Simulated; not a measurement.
Cell and atoms are relaxed with the symmetry kept. Start:

```
Mg Cd
1.0
     2.70469    1.56155    5.03129
    -2.70469    1.56155    5.03129
     0.00000   -3.12310    5.03129
Mg Cd
2 4
Direct
  0.16709 0.16709 0.16709
  0.83291 0.83291 0.83291
  0.66669 0.00000 0.33331
  0.00000 0.33331 0.66669
  0.50000 0.50000 0.50000
  0.33331 0.66669 0.00000
```

All numbers below come from DFT r2SCAN, scalar-relativistic, plane waves, PAW.

Settings: cutoff 500 eV, Γ-centred mesh 9×9×9 on the computed 6-atom cell, Gaussian smearing of 0.10 eV; no spin polarisation.

What does it relax to?

The volume goes up by 0.01 Å³/atom to 21.25 Å³/atom, and the energy changes by under 0.1 meV/atom. Final structure:
```cif
data_structure
_symmetry_space_group_name_H-M 'P 1'
_symmetry_Int_Tables_number 1
_cell_length_a 5.9206
_cell_length_b 5.9206
_cell_length_c 5.9206
_cell_angle_alpha 54.384
_cell_angle_beta 54.384
_cell_angle_gamma 54.384
_cell_volume 127.53
loop_
_atom_site_label
_atom_site_type_symbol
_atom_site_fract_x
_atom_site_fract_y
_atom_site_fract_z
_atom_site_occupancy
Mg1 Mg 0.16714 0.16714 0.16714 1
Mg2 Mg 0.83286 0.83286 0.83286 1
Cd1 Cd 0.66720 0.00000 0.33280 1
Cd2 Cd 0.00000 0.33280 0.66720 1
Cd3 Cd 0.50000 0.50000 0.50000 1
Cd4 Cd 0.33280 0.66720 0.00000 1
```

Course of the relaxation (steps run on the plane waves of an earlier cell, and the basis is chosen afresh near the end, so energy and pressure can step there; trial steps that raised the energy were taken back; energies are free energies):

```json
{"step": "1", "largest force component (eV/Å)": "0.010", "P (GPa)": "0.01", "V (Å³/atom)": "21.25"}
{"step": "2", "largest force component (eV/Å)": "0.002", "P (GPa)": "0.00", "V (Å³/atom)": "21.25"}
{"step": "3", "largest force component (eV/Å)": "0.002", "P (GPa)": "0.00", "V (Å³/atom)": "21.25"}
```

Cost: 1 run of about 5.9 core-minutes, on Arm Neoverse V2 (shared hosts).